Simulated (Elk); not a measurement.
## Band structure of HoBi

```
Ho Bi
1.0
     0.00000    3.11400    3.11400
     3.11400    0.00000    3.11400
     3.11400    3.11400    0.00000
Ho Bi
1 1
Direct
  0.00000 0.00000 0.00000
  0.50000 0.50000 0.50000
```

Atom numbers follow the list: Ho1, Bi2.

The geometry is COD entry 9008643, unchecked; take it as a test cell.

Semilocal functionals without a Hubbard term describe localised f shells poorly; where the shell is localised, the real material differs.

Runs of this kind can end on a higher state of the open shell or of the magnetic order, so this needn't be the ground state of the method.

No spin–orbit coupling, which matters for the heavy atoms here.

Computed with DFT, PBE, all-electron APW+lo, Dirac cores, scalar-relativistic bands in Elk 11.2.3 with local patches.

The runs use a Γ-centred 9×9×9 k mesh, Fermi–Dirac smearing of 0.0816 eV, R·Kmax = 8 on the mean sphere radius, lmax = 10, spin-polarised from start moments Ho1 up, ending with a cell moment of 3.69 μB; no run of a second program bears this one out, and levels, gaps and moments can depend on Elk's basis and start.

Points in fractions of the reciprocal vectors of this cell: Γ (0, 0, 0), X (0.5, 0, 0.5), U (0.625, 0.25, 0.625), K (0.375, 0.375, 0.75), L (0.5, 0.5, 0.5), W (0.5, 0.25, 0.75). The path runs Γ–X–U–K–Γ–L–W–X. Energies are in eV from the Fermi level; (×n) counts levels within 4 meV of each other, which need not be degenerate by symmetry.

List the spin-up levels at X between -14 and 8 eV.

-10.03, -2.77 (×2), -2.73, -2.71 (×2), -2.70, -2.64, -2.47, -0.10 (×2), 0.28, 3.04, 3.75, 4.64 (×2), 5.53.

List the spin-down levels at W between -14 and 8 eV.

-9.81, -1.82 (×2), -1.80, -0.03 (×2), -0.02 (×2), 0.01 (×2), 0.08, 3.53 (×2), 3.90, 5.15, 5.51.

List the spin-up levels at K between -14 and 8 eV.

-9.87, -2.82, -2.74, -2.73, -2.71 (×2), -2.70, -2.64, -2.22, -2.19, -0.71, 1.71, 4.11, 4.34, 4.61, 5.13, 5.96.

What is the band gap?

none: bands cross the Fermi level, a metal.

Cost: the Elk run behind this (2 atoms in its input) needed 7.2 min on one thread of Intel Xeon Platinum 8259CL (Skylake/Cascade Lake). Launch command: `OMP_NUM_THREADS=1 elk`. The host was shared, so the time is rough.
